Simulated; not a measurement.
**What moves the field gradients of K₂ZrF₆?**

Cell of run 1: a measured structure from the Crystallography Open Database (COD).

Space group C2/c (No. 15); a = 6.5665, b = 11.4444, c = 6.9420 Å, β = 90.57°.

```csv
site,Wyckoff,site symmetry,x,y,z
K,8f,1,0.5194,0.8433,0.5013
Zr,4e,2,0.5000,0.5471,0.7500
F7,8f,1,0.2877,0.9876,0.7212
F11,8f,1,0.6903,0.6906,0.7743
F15,8f,1,0.4659,0.5982,0.0460
```

One atom of each set is listed; the run and its k-mesh use a cell of 18 atoms with edges of 6.60, 6.60, 6.94 Å.

Relaxed positions (PBE, cell held):

K (0.5191, 0.8430, 0.5021)
Zr (0.5000, 0.5486, 0.7500)
F7 (0.2916, 0.9866, 0.7184)
F11 (0.6919, 0.6949, 0.7754)
F15 (0.4662, 0.6001, 0.0461)

All runs are DFT with the program (plane waves and PAW, scalar-relativistic unless spin–orbit coupling is named, Γ-centred meshes, Fermi–Dirac smearing where given) in this cell.

Run 1: PBE, atoms as given; 420 eV, 4×4×4 k-points, smearing 0.02 eV.
Run 2: PBE, atoms relaxed; 420 eV, 4×4×4 k-points, smearing 0.02 eV.
Run 3: r2SCAN, at the relaxed atoms; 500 eV, 4×4×4 k-points, smearing 0.02 eV.

Task: What does each run give, and what moves the gradients most?

Result: 

| run | K V_zz (η) | Zr V_zz (η) | F7 V_zz (η) | F11 V_zz (η) | F15 V_zz (η) |
| --- | --- | --- | --- | --- | --- |
| 1 | -1.12 (0.06) | 11.53 (0.98) | 4.35 (0.94) | 4.97 (0.56) | 5.36 (0.80) |
| 2 | -1.09 (0.08) | 9.72 (0.97) | 4.76 (0.80) | 5.25 (0.45) | 5.38 (0.86) |
| 3 | -1.12 (0.17) | 9.81 (0.97) | 4.69 (0.85) | 5.34 (0.47) | 5.29 (0.84) |

V_zz in 10²¹ V/m². Against run 1, the gradient tensors on these sites move by at most 2.17 in run 2 (Zr), 2.10 in run 3 (Zr). Taken one at a time, the positions of the atoms (as given or relaxed) move the tensors on these sites by up to 2.17 (largest principal value of the change, on Zr), the functional (r2SCAN with its higher cutoff) by 0.15 (F15).

Without spin–orbit coupling (the program notes it for Zr) the gradients can shift by some per cent, and by up to a factor of two, as the program warns. In run 1 the atoms aren't at the calculated equilibrium (largest force 0.77 eV/Å).

Run times: 3 timed runs behind this (inputs of 18 atoms) needed 25 to 70 s of wall time each, on one thread of Intel Xeon 6975P-C (Granite Rapids). Launch command: `dft run input.yaml --threads 1 --pin off --max-ram 3072MiB --backend cpu --events-out ev --progress --plain --runs-dir out`. The hosts were shared with other jobs. The program was a development build.
